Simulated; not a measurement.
# InTe under changes of volume

One of the cells (29.218 Å³/atom); the others are scaled copies at fixed shape and fractional positions:

```
CELL_PARAMETERS angstrom
0.00000 3.08000 3.08000
3.08000 0.00000 3.08000
3.08000 3.08000 0.00000
ATOMIC_POSITIONS crystal
Te 0.50000 0.50000 0.50000
In 0.00000 0.00000 0.00000
```

| Quantity | Value |
| --- | --- |
| Program | unnamed code |
| Functional | exchange-only PBE |
| Potentials or basis | built-in PAW |
| Cutoff | 420 eV (not typed: the program's choice for these potentials) |
| k mesh | 8 × 8 × 8 |
| Occupations | fermi-dirac, width 0.05 eV |
| Spin | no spin polarisation |

```csv
volume (Å³/atom),energy over the lowest point (meV/atom),pressure (GPa)
27.465,278.84,17.5
28.049,218.48,15.7
28.634,164.45,14.0
29.218,?,?
29.802,72.84,11.2
30.387,34.28,10.0
30.971,0.00,8.9
```

Task: What does the run at 29.218 Å³/atom give?

Result: Energy over the lowest point 116.08 meV/atom; pressure 12.5 GPa.

Worked out: A Birch-Murnaghan fit of order 3 (a polynomial in V^(-2/3)) to the other rows has no minimum within the range. It gives 116.06 meV/atom at 29.218 Å³/atom, against the run's 116.08, and -dE/dV = 12.5 GPa, against 12.5.

Energies are extrapolated to zero smearing.

Caveats: the PAW data sets come from PBE, with cores solved anew for the run's functional, which leaves a small shift of forces and pressure.

Time and hardware: 7 timed runs behind this (inputs of 2 atoms) needed 0.93 to 1.4 s of wall time each (median 1.1 s), on 2 threads of Arm Neoverse V2. Launch command: `dft run input.yaml --threads 2 --pin off --max-ram 5120MiB --backend cpu --events-out ev --progress --plain --runs-dir out`. The hosts were shared, and the program was a development build.
